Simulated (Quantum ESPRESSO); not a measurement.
## CuNiAu under changes of volume

One of the cells (13.801 Å³/atom); the others are scaled copies at fixed shape and fractional positions:

```
Au Cu Ni
1.0
     2.74582    0.00000    0.00000
    -1.37291    2.37795    0.00000
     0.00000    0.00000    6.34098
Au Cu Ni
1 1 1
Direct
  0.33333 0.66667 0.99786
  0.00000 0.00000 0.35092
  0.66667 0.33333 0.65122
```

The cell comes from a database or a generator and needn't be the stable form of this composition.

| Quantity | Value |
| --- | --- |
| Program | Quantum ESPRESSO 7.5 |
| Functional | LDA |
| Potentials or basis | GBRV 1.5 LDA |
| Cutoff | 762 eV |
| Density cutoff | 6095 eV |
| k mesh | 9 × 9 × 3 |
| Occupations | fermi-dirac, width 0.05 eV |
| Spin | collinear spin, ferromagnetic start |
| Starting moments | [0.0, 0.6, 1.0] μB |

```csv
volume (Å³/atom),energy over the lowest point (meV/atom),pressure (GPa)
12.973,0.00,-2.5
13.249,7.21,-6.3
13.525,20.50,-9.7
13.801,39.05,-12.5
14.077,?,?
14.353,89.73,-17.2
14.629,120.70,-19.1
```

What does the run at 14.077 Å³/atom give?

Energy over the lowest point 62.33 meV/atom; pressure -15.0 GPa.

Worked out: A Birch-Murnaghan fit of order 3 (a polynomial in V^(-2/3)) to the other rows has its minimum at 12.82 Å³/atom, just outside them, with B0 = V·E''(V) = 199 GPa and B' = 4.9 at fixed shape and positions, which overstates the stiffness. It gives 62.34 meV/atom at 14.077 Å³/atom, against the run's 62.33, and -dE/dV = -14.8 GPa, against -15.0.

Energies are extrapolated to zero smearing.

Run times: 7 timed runs behind this (LDA single point; inputs of 3 atoms) needed 89 s to 2.2 min of wall time each (median 1.8 min), on 2 MPI ranks of Intel Xeon at 2.7 GHz. Launch command: `OMP_NUM_THREADS=1 mpirun -n 2 pw.x -nk 2 -in pw.in > pw.out`. The hosts were shared with other jobs, which can slow a run.
